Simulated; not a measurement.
**ThCo: starts and ends of a spin-polarised SCF**

How much does the result for ThCo depend on the starting moments? The same cell is run from several starts. We look at ThCo: its deposited structure (space group Cmcm, primitive cell doubled), with 8 atoms per cell. Source: COD entry 2310287, which need not be the ambient phase.

Program: an electronic-structure code. Level of theory: DFT r2SCAN, PAW, plane waves, scalar-relativistic. These are calculated values, not measurements.

## (1) The system as given

The structure is orthorhombic, space group Cmcm (No. 63). Conventional cell: a = 3.740 Å, b = 10.880 Å, c = 4.160 Å, α = 90.00°, β = 90.00°, γ = 90.00°. Th (site symmetry m2m) has 7 Co at 2.85 to 3.05 Å as nearest neighbours. Co (site symmetry m2m) has 2 Co at 2.77 Å and 7 Th at 2.85 to 3.05 Å as nearest neighbours.

Structure file:

```cif
data_structure
_symmetry_space_group_name_H-M 'Cmcm'
_symmetry_Int_Tables_number 63
_cell_length_a 3.7400
_cell_length_b 10.8800
_cell_length_c 4.1600
_cell_angle_alpha 90.000
_cell_angle_beta 90.000
_cell_angle_gamma 90.000
_cell_volume 169.28
loop_
_atom_site_label
_atom_site_type_symbol
_atom_site_symmetry_multiplicity
_atom_site_Wyckoff_symbol
_atom_site_fract_x
_atom_site_fract_y
_atom_site_fract_z
_atom_site_occupancy
Th1 Th 4 c 0.50000 0.63600 0.25000 1
Co1 Co 4 c 0.50000 0.91600 0.25000 1
```

Labels such as Co8 number the atoms in the order of the input file.

First come: parallel moments, plain SCF; opposed moments ++--, plain SCF; no spin polarisation; spin on, no moments given (the program may seed its own), plain SCF. Further starts follow from what these give.

“Plain SCF” means no search for lower states. 

Moments by site are taken inside atomic spheres; the rest lies between them.

## (2) Parallel moments, plain SCF

File input.yaml:

```yaml
crystal:
  lattice:
    - [1.87, -5.44, 0.0]
    - [1.87, 5.44, 0.0]
    - [0.0, 0.0, 8.32]
  atoms:
    - { symbol: Th, position: [0.864, 0.136, 0.125] }
    - { symbol: Th, position: [0.864, 0.136, 0.625] }
    - { symbol: Th, position: [0.136, 0.864, 0.375] }
    - { symbol: Th, position: [0.136, 0.864, 0.875] }
    - { symbol: Co, position: [0.584, 0.416, 0.125], spin: 3.0 }
    - { symbol: Co, position: [0.584, 0.416, 0.625], spin: 3.0 }
    - { symbol: Co, position: [0.416, 0.584, 0.375], spin: 3.0 }
    - { symbol: Co, position: [0.416, 0.584, 0.875], spin: 3.0 }
magnetization:
  spin_polarized: true
hamiltonian:
  xc: r2scan
  pseudopotentials: { kind: paw }
basis:
  ecutwfc: 500
kpoints:
  mp_grid: { grid: [5, 5, 3] }
scf:
  occupations: { method: fermi_dirac, width: 0.1 }
  lower_state_search: "off"
output:
  forces: true
  stress: true
  write_density: true
  write_potential: true
  elf: true
  volumetric_format: npy
```

Run with:

```
dft run input.yaml --threads 2 --pin off --max-ram 5120MiB --backend cpu --events-out ev --progress --plain --runs-dir out
```

Log, shortened:

```text
[...]
Pseudopotentials: kind: paw
Pseudopotential: Th, paw, valence charge 12, recommended cutoff 500 eV (meta_gga), Th.paw
Pseudopotential: Co, paw, valence charge 17, recommended cutoff 500 eV (meta_gga), Co.paw
Functional definition: r2SCAN
[...]
Crystal: 8 atoms, lattice volume = 169.275 Å³
Basis set: ecut = 500 eV, 4315 PW (Γ), exchange–correlation on 180×180×256 points (64 copies of the dense FFT grid, shifted against one another)
Bands: 77, of which v1, the nominal top of the filled ones, is band 58 counted from 1 (57 counted from 0)
Symmetry: 16 space group operations
Space group: Cmcm (ITA 63), of the structure as read, at distance tolerance 5.5e-5 Å
Magnetic group: BNS 63.457 (UNI 555), of the structure as read, at distance tolerance 5.5e-5 Å
k-points: 18 of 75
[...]
Starting moments: Σ|m| = 12 μB on 4 of 8 sites
[...]
SCF iter   1: F=-73451.492225 eV  HF=-73507.505632 eV  |F-HF|=5.60e1  |Δ(HF+E_count)|=         —  Δρ=2.28e-1 (↑5.45e-2 ↓2.28e-1)  dr2=6.99e1  dr2_τ=5.47e-1  dr2_m=2.91e1  M=2.035 μB ∫|m|=4.940 μB  β_m=0.30  ethr=3.10e-3  ⟨swp⟩=6.7  Hψ=11133  notcnv=0
[...]
spin=Collinear: Kerker preconditioning applied to the charge; magnetization (m = ρ↑ − ρ↓) channel mixes plain (no charge-response kernel on spin).
[...]
SCF iter  36: F=-73505.630184 eV  HF=-73505.630184 eV  |F-HF|=1.32e-9  |Δ(HF+E_count)|=   5.70e-9  Δρ=2.74e-7 (↑2.47e-7 ↓2.74e-7)  dr2=4.76e-11  dr2_τ=1.61e-12  dr2_m=9.15e-11  M=-0.000 μB ∫|m|=0.001 μB  ethr=1.00e-12  ⟨swp⟩=5.9  Hψ=15343  notcnv=0
[...]
this state was not tested for a lower state beside it, because the mixer in use, unlike msr1, does not test its closes by its own steps (another_mixer; see scf.mixing.algorithm and scf.lower_state_search)
SCF converged after 36 iterations
Magnetization: -0.0002 μB (57.9999 up, 58.0001 down)
Absolute magnetization: 0.0011 μB (∫|ρ↑−ρ↓|, with the PAW one-centre terms)
Spin contamination: 0.0000 ħ² per cell (⟨S²⟩ above its minimum at these occupations)
[...]
Free energy (F): -73505.630184 eV
[...]
E sigma→0 (E₀):  -73505.523331 eV
Entropy (-TS):   -0.213707 eV (-26.713 meV/atom)
Fermi energy:    16.602827 eV
[...]
--- Forces (eV/Å), atoms counted from 1 ---
  atom   1  Th    -0.00000000    -0.40326696    -0.00000000
  atom   2  Th     0.00000000    -0.40326696    -0.00000000
  atom   3  Th    -0.00000000     0.40326696    -0.00000000
  atom   4  Th     0.00000000     0.40326696    -0.00000000
  atom   5  Co     0.00000000    -0.33406895    -0.00000000
  atom   6  Co     0.00000000    -0.33406895    -0.00000000
  atom   7  Co     0.00000000     0.33406895    -0.00000000
  atom   8  Co    -0.00000000     0.33406895    -0.00000000
[...]
--- Stress (GPa, compression-positive) ---
       -4.215343       0.000000       0.000000
       -0.000000      -2.558850       0.000000
        0.000000       0.000000      -5.065129
  P = ⅓ Tr σ = -3.9464 GPa (-39.464 kbar)
--- Band table (eV; the first three rows and the last of 36) ---
[...]
```

It took 2.3 min on 2 threads of an x86-64 CPU, shared host; peak memory 1.5 GiB.

End: non-magnetic, no gap on the k-mesh.

Density in the ab plane at z = 0.125 (fractional), which holds Th and Co.

Ten even steps from ' ' (0.08 e/Å³) to '@' (44.91 e/Å³):
```
                                                
                                                
                                                
                                                
                                                
                                                
                                                
                                                
                                ....            
                            ::====::            
                          ::%%@@==..            
                        --##@@++..              
                      ..==**--..                
                      ..::..                    
                                                
                                                
                                                
                                                
                                                
                                                
```
Columns run along a and rows up along b, over one cell in 24 and 20 even steps from the bottom left corner. Atoms in the plane (fractional): Th at (0.86, 0.14), Co at (0.58, 0.42).

ELF in the same plane.

Ten even steps from '0' (0.01) to '9' (0.97):
```
233333333321247887787532
333333332111257877764222
333322221111356665422233
333222111111233332222333
333221111111111112222223
333211111111111222211223
432111111111222211111123
421111111122221223221234
211111111223212455421244
112332111232236886322332
346653112222379984223322
777753112213799852233235
888752122126998422333578
677742221236763223336777
477632221233322233477632
587422221122223334774101
874223221112333247730004
752233222234432477400047
422333333344223686202577
223333334432126886457874
```
Columns run along a and rows up along b, over one cell in 24 and 20 even steps from the bottom left corner. Atoms in the plane (fractional): Th at (0.86, 0.14), Co at (0.58, 0.42).

Both are smooth PAW fields of the valence electrons: close to the nuclei they are not physical.

Outside the cores ELF peaks at 0.55 beside Co, off the lines to its neighbours, 1.6 Å from Co.

## (3) Opposed moments ++--, plain SCF

Changes to input.yaml since step 2:

```diff
@@ -12,4 +12,4 @@
     - { symbol: Co, position: [0.584, 0.416, 0.625], spin: 3.0 }
-    - { symbol: Co, position: [0.416, 0.584, 0.375], spin: 3.0 }
-    - { symbol: Co, position: [0.416, 0.584, 0.875], spin: 3.0 }
+    - { symbol: Co, position: [0.416, 0.584, 0.375], spin: -3.0 }
+    - { symbol: Co, position: [0.416, 0.584, 0.875], spin: -3.0 }
 magnetization:
```

Run with:

```
dft run input.yaml --threads 2 --pin off --max-ram 5120MiB --backend cpu --events-out ev --progress --plain --runs-dir out
```

Log, shortened:

```text
[... 13 lines as in an earlier run ...]
Symmetry: 8 space group operations
Space group: Amm2 (ITA 38), of the structure as read, at distance tolerance 5.5e-5 Å
Magnetic group: BNS 63.460 (UNI 558), of the structure as read, at distance tolerance 5.5e-5 Å
k-points: 18 of 75 (time reversal used)
[... 8 lines as in an earlier run ...]
Starting moments: Σ|m| = 12 μB on 4 of 8 sites
Starting magnetic order: antiferromagnet; an inversion exchanges its spin sublattices: spin-degenerate at every k-point
[... 2 lines as in an earlier run ...]
SCF iter   1: F=-73452.721240 eV  HF=-73507.701407 eV  |F-HF|=5.50e1  |Δ(HF+E_count)|=         —  Δρ=1.63e-1 (↑1.63e-1 ↓1.63e-1)  dr2=6.84e1  dr2_τ=5.30e-1  dr2_m=2.78e1  M=0.000 μB ∫|m|=4.580 μB  β_m=0.30  ethr=3.10e-3  ⟨swp⟩=6.3  Hψ=10928  notcnv=0  defer=30
[...]
[... 1 line as in an earlier run ...]
[...]
[... 1 line as in an earlier run ...]
[...]
SCF iter  30: F=-73505.630184 eV  HF=-73505.630184 eV  |F-HF|=7.89e-9  |Δ(HF+E_count)|=   2.59e-8  Δρ=6.04e-7 (↑6.04e-7 ↓5.99e-7)  dr2=1.05e-9  dr2_τ=1.80e-11  dr2_m=6.19e-11  M=-0.000 μB ∫|m|=0.000 μB  ethr=1.40e-11  ⟨swp⟩=6.0  Hψ=15918  notcnv=0
WARN: the starting moments were not kept: the SCF closed with an absolute magnetisation of 2.6e-4 μB, where they sum to 12 μB in size (4 sites). That is at most 0.1 of that sum. Measured as dr2_m measures the in/out step, that magnetisation stands 2.4e-8 eV from none, at or under the [...]
[... 1 line as in an earlier run ...]
SCF converged after 30 iterations
Magnetization: -0.0000 μB (58.0000 up, 58.0000 down)
Absolute magnetization: 0.0003 μB (∫|ρ↑−ρ↓|, with the PAW one-centre terms)
Spin contamination: 0.0000 ħ² per cell (⟨S²⟩ above its minimum at these occupations)
[...]
Free energy (F): -73505.630184 eV
[...]
E sigma→0 (E₀):  -73505.523331 eV
Entropy (-TS):   -0.213707 eV (-26.713 meV/atom)
Fermi energy:    16.602827 eV
[... 37 lines left out: energy terms, forces, stress, bands ...]
```

It took 2.7 min on 2 threads of an x86-64 CPU, shared host; peak memory 1.3 GiB.

This is the state of step 2 again (non-magnetic), after 30 iterations.

## (4) No spin polarisation

File input.yaml:

```yaml
crystal:
  lattice:
    - [1.87, -5.44, 0.0]
    - [1.87, 5.44, 0.0]
    - [0.0, 0.0, 8.32]
  atoms:
    - { symbol: Th, position: [0.864, 0.136, 0.125] }
    - { symbol: Th, position: [0.864, 0.136, 0.625] }
    - { symbol: Th, position: [0.136, 0.864, 0.375] }
    - { symbol: Th, position: [0.136, 0.864, 0.875] }
    - { symbol: Co, position: [0.584, 0.416, 0.125] }
    - { symbol: Co, position: [0.584, 0.416, 0.625] }
    - { symbol: Co, position: [0.416, 0.584, 0.375] }
    - { symbol: Co, position: [0.416, 0.584, 0.875] }
hamiltonian:
  xc: r2scan
  pseudopotentials: { kind: paw }
basis:
  ecutwfc: 500
kpoints:
  mp_grid: { grid: [5, 5, 3] }
scf:
  occupations: { method: fermi_dirac, width: 0.1 }
  lower_state_search: "off"
output:
  forces: true
  stress: true
```

Run with:

```
dft run input.yaml --threads 2 --pin off --max-ram 5120MiB --backend cpu --events-out ev --progress --plain --runs-dir out
```

Log, shortened:

```text
[... 12 lines as in an earlier run ...]
Bands: 70, of which v1, the nominal top of the filled ones, is band 58 counted from 1 (57 counted from 0)
[... 10 lines as in an earlier run ...]
[...]
[... 2 lines as in an earlier run ...]
SCF iter   1: F=-73501.448771 eV  HF=-73505.541263 eV  |F-HF|=4.09e0  |Δ(HF+E_count)|=         —  Δρ=5.51e-2  dr2=5.20e0  dr2_τ=2.19e-1  ethr=1.77e-3  ⟨swp⟩=7.0  Hψ=5035  notcnv=0
[...]
SCF iter  11: F=-73505.630184 eV  HF=-73505.630184 eV  |F-HF|=1.34e-8  |Δ(HF+E_count)|=   9.07e-8  Δρ=4.45e-6  dr2=4.21e-8  dr2_τ=1.14e-9  ethr=8.62e-11  ⟨swp⟩=4.0  Hψ=5460  notcnv=0
[...]
SCF converged after 11 iterations
Free energy (F): -73505.630184 eV
[...]
E sigma→0 (E₀):  -73505.523330 eV
Entropy (-TS):   -0.213709 eV (-26.714 meV/atom)
Fermi energy:    16.602834 eV
[... 32 lines left out: energy terms, forces, stress ...]
```

Wall time 19 s (2 threads of an x86-64 CPU, shared host); peak memory 1.3 GiB.

The run ends in the same state as step 2 (non-magnetic); it took 11 iterations.

## (5) Spin on, no moments given (the program may seed its own), plain SCF

Changes to input.yaml since step 4:

```diff
@@ -27 +27,7 @@
   stress: true
+  write_density: true
+  write_potential: true
+  elf: true
+  volumetric_format: npy
+magnetization:
+  spin_polarized: true
```

Run with:

```
dft run input.yaml --threads 2 --pin off --max-ram 5120MiB --backend cpu --events-out ev --progress --plain --runs-dir out
```

Log, shortened:

```text
band count auto-derived: 74 (N_el = 116.0; filled up to band 58; 70 by the electrons, moments and atoms)
[... 12 lines as in an earlier run ...]
Bands: 74, of which v1, the nominal top of the filled ones, is band 58 counted from 1 (57 counted from 0)
[... 10 lines as in an earlier run ...]
[...]
[... 2 lines as in an earlier run ...]
SCF iter   1: F=-73503.653398 eV  HF=-73505.940717 eV  |F-HF|=2.29e0  |Δ(HF+E_count)|=         —  Δρ=1.80e-2 (↑1.80e-2 ↓1.80e-2)  dr2=4.14e0  dr2_τ=5.05e-2  dr2_m=0.00e0  M=0.000 μB ∫|m|=0.000 μB  β_m=0.30  ethr=3.10e-3  ⟨swp⟩=6.6  Hψ=5388  notcnv=0  defer=2
[...]
[... 1 line as in an earlier run ...]
[...]
SCF iter  23: F=-73505.630184 eV  HF=-73505.630184 eV  |F-HF|=4.60e-9  |Δ(HF+E_count)|=   3.53e-7  Δρ=1.73e-6 (↑1.73e-6 ↓1.73e-6)  dr2=3.07e-8  dr2_τ=5.32e-10  dr2_m=0.00e0  M=0.000 μB ∫|m|=0.000 μB  ethr=8.62e-11  ⟨swp⟩=10.4  Hψ=9902  notcnv=0
[...]
this state was not tested for a lower state beside it, because too few of the mixer's solves of this state at the end of the SCF gave a reading for the test (the SCF was short, the solves that were read can be of a state that the SCF has left, the mixer's history had been emptied shortly [...]
SCF converged after 23 iterations
Magnetization: 0.0000 μB (58.0000 up, 58.0000 down)
Absolute magnetization: 0.0000 μB (∫|ρ↑−ρ↓|)
Spin contamination: 0.0000 ħ² per cell (⟨S²⟩ above its minimum at these occupations)
Per-site moments (μB) at R_I (Å): [(0.0, 1.1771353991792959), (0.0, 1.1771353991792959), (0.0, 1.1771353991792959), (0.0, 1.1771353991792959), (0.0, 1.1422153353269253), (0.0, 1.1422153353269253), (0.0, 1.1422153353269253), (0.0, 1.1422153353269253)]
Free energy (F): -73505.630184 eV
[...]
E sigma→0 (E₀):  -73505.523330 eV
Entropy (-TS):   -0.213708 eV (-26.714 meV/atom)
Fermi energy:    16.602846 eV
[... 37 lines left out: energy terms, forces, stress, bands ...]
```

It took 60 s on 2 threads of an x86-64 CPU, shared host; peak memory 1.4 GiB.

Nothing new: the 23 iterations lead to the state found in step 2 (non-magnetic).

## (6) Parallel moments scaled by 1.5, plain SCF

File input.yaml:

```yaml
crystal:
  lattice:
    - [1.87, -5.44, 0.0]
    - [1.87, 5.44, 0.0]
    - [0.0, 0.0, 8.32]
  atoms:
    - { symbol: Th, position: [0.864, 0.136, 0.125] }
    - { symbol: Th, position: [0.864, 0.136, 0.625] }
    - { symbol: Th, position: [0.136, 0.864, 0.375] }
    - { symbol: Th, position: [0.136, 0.864, 0.875] }
    - { symbol: Co, position: [0.584, 0.416, 0.125], spin: 4.5 }
    - { symbol: Co, position: [0.584, 0.416, 0.625], spin: 4.5 }
    - { symbol: Co, position: [0.416, 0.584, 0.375], spin: 4.5 }
    - { symbol: Co, position: [0.416, 0.584, 0.875], spin: 4.5 }
magnetization:
  spin_polarized: true
hamiltonian:
  xc: r2scan
  pseudopotentials: { kind: paw }
basis:
  ecutwfc: 500
kpoints:
  mp_grid: { grid: [5, 5, 3] }
scf:
  occupations: { method: fermi_dirac, width: 0.1 }
  lower_state_search: "off"
output:
  forces: true
  stress: true
```

Run with:

```
dft run input.yaml --threads 2 --pin off --max-ram 5120MiB --backend cpu --events-out ev --progress --plain --runs-dir out
```

Log, shortened:

```text
[... 12 lines as in an earlier run ...]
Bands: 81, of which v1, the nominal top of the filled ones, is band 58 counted from 1 (57 counted from 0)
[... 12 lines as in an earlier run ...]
Starting moments: Σ|m| = 18 μB on 4 of 8 sites
[... 2 lines as in an earlier run ...]
SCF iter   1: F=-73479.867525 eV  HF=-73497.937977 eV  |F-HF|=1.81e1  |Δ(HF+E_count)|=         —  Δρ=2.37e-1 (↑1.28e-1 ↓2.37e-1)  dr2=3.31e1  dr2_τ=2.47e0  dr2_m=5.08e1  M=4.656 μB ∫|m|=7.451 μB  β_m=0.30  ethr=3.10e-3  ⟨swp⟩=7.1  Hψ=11511  notcnv=0
[...]
[... 1 line as in an earlier run ...]
[...]
spin-set hold released at iteration 13 (site moments contracting): the magnetisation degrees of freedom join the quasi-Newton model from the next iteration; the mixer history was flushed
[...]
SCF iter  40: F=-73505.630184 eV  HF=-73505.630184 eV  |F-HF|=1.21e-9  |Δ(HF+E_count)|=   6.74e-8  Δρ=1.02e-6 (↑8.74e-7 ↓1.02e-6)  dr2=4.49e-9  dr2_τ=2.74e-11  dr2_m=4.92e-11  M=0.000 μB ∫|m|=0.000 μB  ethr=1.79e-12  ⟨swp⟩=1.0  Hψ=10667  notcnv=0
WARN: the starting moments were not kept: the SCF closed with an absolute magnetisation of 4.3e-4 μB, where they sum to 18 μB in size (4 sites). That is at most 0.1 of that sum. Measured as dr2_m measures the in/out step, that magnetisation stands 5.0e-8 eV from none, at or under the [...]
[... 1 line as in an earlier run ...]
SCF converged after 40 iterations
Magnetization: 0.0001 μB (58.0001 up, 57.9999 down)
Absolute magnetization: 0.0004 μB (∫|ρ↑−ρ↓|, with the PAW one-centre terms)
Spin contamination: 0.0000 ħ² per cell (⟨S²⟩ above its minimum at these occupations)
[...]
Free energy (F): -73505.630184 eV
[...]
E sigma→0 (E₀):  -73505.523331 eV
Entropy (-TS):   -0.213706 eV (-26.713 meV/atom)
Fermi energy:    16.602825 eV
[... 32 lines left out: energy terms, forces, stress ...]
```

Wall time 2 min (2 threads of an x86-64 CPU, shared host); peak memory 1.5 GiB.

Nothing new: the 40 iterations lead to the state found in step 2 (non-magnetic).

## (7) Comparing the starts

```tsv
step	iterations	state	moments of Co5 Co6 Co7 Co8 (μB)	total (μB)	gap (eV)	pressure (GPa)	above lowest (meV/atom)
2	36	1	0.00 0.00 0.00 0.00	0.00	none	-3.9	0.0
3	30	1	0.00 0.00 0.00 0.00	0.00	none	-3.9	0.0
4	11	1	0.00 0.00 0.00 0.00	0.00	none	-3.9	0.0
5	23	1	0.00 0.00 0.00 0.00	0.00	none	-3.9	0.0
6	40	1	0.00 0.00 0.00 0.00	0.00	none	-3.9	0.0
```

States are numbered from the lowest. Starts by step: 2 parallel moments, plain SCF; 3 opposed moments ++--, plain SCF; 4 no spin polarisation; 5 spin on, no moments given (the program may seed its own), plain SCF; 6 parallel moments scaled by 1.5, plain SCF.

The 5 runs of this session took 8.3 min in all, from 19 s to 2.7 min each.

Decimal logarithm of the largest residual (eV) by iteration, counted through all cycles of a run:

```tsv
iteration	step 2	step 3	step 4	step 5	step 6
1	1.8	1.8	0.7	0.6	1.7
2	1.6	1.5	1.5	0.3	1.1
3	1.2	1.2	-0.2	1.0	1.3
4	1.3	1.3	-0.5	1.5	1.7
5	1.0	1.0	-1.1	0.9	1.1
8	0.4	0.6	-3.8	0.5	0.4
12	-1.5	-1.7	-	-0.9	-0.1
15	-2.2	-2.4	-	-3.2	-0.7
19	-3.3	-2.3	-	-4.7	-2.5
22	-4.2	-3.5	-	-5.2	-2.9
26	-5.7	-5.5	-	-	-3.3
29	-5.4	-7.8	-	-	-4.9
33	-8.7	-	-	-	-4.1
36	-10.0	-	-	-	-7.2
40	-	-	-	-	-8.3
```

## (8) Summary of results

| quantity | value |
| --- | --- |
| distinct states | 1 from 5 converged runs |
| lowest state | non-magnetic |
| total moment | 0.00 μB per cell |
| gap on the k-mesh | none |
| pressure | -3.9 GPa |
| largest force | 0.403 eV/Å |

**Reading.** The 5 converged runs end in 1 distinct state. Spin polarisation gains nothing here: every starting moment dies out. These are lowest states among those tried, not proven ground states.
